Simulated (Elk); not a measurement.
## Deep levels in Mg

```yaml
crystal:
  lattice:
    - [-1.77276, 1.77276, 1.77276]
    - [1.77276, -1.77276, 1.77276]
    - [1.77276, 1.77276, -1.77276]
  atoms:
    - { symbol: Mg, position: [0.00000, 0.00000, 0.00000] }
```

Conventional cell: a = 3.546 Å, b = 3.546 Å, c = 3.546 Å, α = 90.00°, β = 90.00°, γ = 90.00°. Around Mg (atom 1) lie 8 Mg at 3.07 Å.

Structure from Materials Project entry mp-110 (possibly hypothetical), not relaxed further.

All numbers below come from DFT, PBE, all-electron APW+lo, Dirac cores, scalar-relativistic bands in Elk 11.2.3 with local patches.

Sampling and basis: a Γ-centred 11×11×11 k mesh, Fermi–Dirac smearing of 0.0544 eV, R·Kmax = 8 on the mean sphere radius, lmax = 10, no spin polarisation; Elk's stock basis has no local orbital for empty d or f shells, so empty levels can lie too high; no run of a second program bears this one out, and levels, gaps and moments can depend on Elk's basis and start.

Levels are Kohn–Sham eigenvalues in eV below the Fermi level. Cores are solved by the Dirac equation on point nuclei, without Breit or QED terms; the bands are scalar-relativistic. These are initial-state values: measured binding energies are usually larger (except deep s levels of the heaviest atoms), while splittings and shifts carry over better.

List the core levels of Mg.

1s 1255.66.

Shifts from these values (positive: deeper below the Fermi level) under changes of the run:

```csv
change,Mg 1s (eV)
functional PBEsol,?
volume scaled by 1.05,?
```

What belongs in the row "volume scaled by 1.05", column "Mg 1s (eV)"?

+0.08.

What belongs in the row "functional PBEsol", column "Mg 1s (eV)"?

-3.07.

Cost: 3 timed runs behind this took 11 to 21 s of wall time each, on one thread of Arm Neoverse N1 (where recorded). Launch command: `OMP_NUM_THREADS=1 elk`. Some hosts were shared with other jobs.
